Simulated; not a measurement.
HgTe: the change of energy above lowest point with volume scale

Free energy against uniform scaling of the volume at fixed shape and fractions; periodic cell, basis, potentials, k mesh and filling as listed. The results are calculated, by an electronic-structure code.

The cell before it is scaled or strained (space group P3_221, No. 154):
```
HgTe
1.0
      4.6629     0.0000     0.0000
     -2.3315     4.0382     0.0000
      0.0000     0.0000    10.4080
Hg Te
3 3
Direct
  0.68832 0.68832 0.00000
  0.31168 0.00000 0.66667
  0.00000 0.31168 0.33333
  0.51372 0.51372 0.50000
  0.48628 0.00000 0.16667
  0.00000 0.48628 0.83333
```

Settings of every row: functional r2SCAN; dispersion none; potentials PAW; wave cutoff 550 eV; density cutoff 2200 eV; k mesh 6x6x2; k shift 0x0x0; occupations fixed; smearing width 0 eV; spin none.

Limits: no spin-orbit coupling, which can matter with elements this heavy; the cell comes from a prototype or a list of computed structures and needn't be the stable phase.

| row | volume scale | V (Å³/atom) | energy above lowest point (meV/atom) |
| --- | --- | --- | --- |
| 1 | 0.9 | 29.397 | 52.7 |
| 2 | 0.925 | 30.214 | ? |
| 3 | 0.95 | 31.03 | 11.2 |
| 4 | 0.975 | 31.847 | 2.4 |
| 5 | 1 | 32.663 | 0 |
| 6 | 1.025 | 33.48 | 3.1 |
| 7 | 1.05 | 34.296 | 11 |
| 8 | 1.075 | 35.113 | 23 |
| 9 | 1.1 | 35.93 | 38.5 |

Question: what energy above lowest point should row 2 give?

Worked fit of energy above lowest point. Take u = (V_r/V)^(2/3) − 1 with V_r = 33.072 Å³ an atom, which is twice the finite (Eulerian) strain; such expansions in the strain, on which the Birch-Murnaghan equation of state is built, carry the rest volume and the bulk modulus. The shown rows have u = 0.0817, 0.0434, 0.02548, 0.00833, -0.00814, -0.02394, -0.03914, -0.05376. Least squares give energy above lowest point = 0.91 − 192.8 × u + 9697 × u² + 5150 × u³ meV/atom; a parabola predicts inner rows, each left out in turn, worse (root mean square 0.4 against 0.034 meV/atom). All shown rows lie on it to the printed digit. Its lowest point lies at u = 0.0099, or V = 32.59 Å³ an atom, and the curvature there gives the bulk modulus at fixed shape and fractions, B = (4/9)(1 + u)² E″(u)/V = 43.9 GPa. Letting shape and atoms relax would as a rule lower it, by much in layered, chain or molecular crystals. The withheld row has u = 0.06211, so the fit gives 0.91 − 192.8 × (0.06211) + 9697 × (0.06211)² + 5150 × (0.06211)³ = 27.6 meV/atom.

The calculation gave 27.6 meV/atom. The fit meets it to the printed digit.

Timing: 9 timed runs behind this (inputs of 6 atoms) took 41 to 49 s of wall time each (median 44 s), on one thread of Arm Neoverse N1. The hosts were shared with other jobs. The program was a development build.
